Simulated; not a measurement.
**CuO under changes of volume**

One of the cells (11.218 Å³/atom); the others are scaled copies at fixed shape and fractional positions:

```
CELL_PARAMETERS angstrom
4.16094 0.00000 0.00000
0.00000 4.16094 0.00000
0.00000 0.00000 3.88764
ATOMIC_POSITIONS crystal
Cu 0.50000 0.00000 0.50000
Cu 0.00000 0.50000 0.50000
Cu 0.00000 0.00000 0.00000
O 0.00000 0.00000 0.50000
O 0.50000 0.00000 0.00000
O 0.00000 0.50000 0.00000
```

Measurements of this composition are mostly on another form, of space group No. 15.

| Item | Value |
| --- | --- |
| Program | unnamed code |
| Functional | PBE |
| Potentials or basis | all-electron LAPW, scalar-relativistic |
| Cutoff | 443 eV (chosen from the basis error) |
| Basis error allowed | 0.001 eV/atom |
| k mesh | 7 × 7 × 7 |
| Occupations | fermi-dirac, width 0.05 eV |
| Spin | no spin polarisation |

```csv
volume (Å³/atom),energy over the lowest point (meV/atom),pressure (GPa)
10.545,28.49,12.4
10.769,14.04,8.4
10.994,4.84,4.9
11.218,?,?
11.442,0.00,-1.1
11.667,3.40,-3.6
11.891,10.14,-5.9
```

Q: What does the run at 11.218 Å³/atom give?

A: Energy over the lowest point 0.32 meV/atom; pressure 1.7 GPa.

Worked out: A Birch-Murnaghan fit of order 3 (a polynomial in V^(-2/3)) to the other rows has its minimum at 11.35 Å³/atom with B0 = V·E''(V) = 141 GPa and B' = 4.7 at fixed shape and positions, which overstates the stiffness. It gives 0.33 meV/atom at 11.218 Å³/atom, against the run's 0.32, and -dE/dV = 1.7 GPa, against 1.7.

Energies are extrapolated to zero smearing.

Caveats: an odd number of electrons without spin polarisation forces a metal; a magnetic or distorted state may lie lower; the run has no spin polarisation.

Run times: 7 timed runs behind this (PBE single point; inputs of 6 atoms) took 43 to 75 s of wall time each (median 53 s), on 4 threads of AMD EPYC (Zen 3). Launch command: `dft run input.yaml --threads 4 --pin off --max-ram 12288MiB --backend cpu --events-out ev --progress --plain --runs-dir out`. The hosts were shared, so the times are rough. The program was a development build.
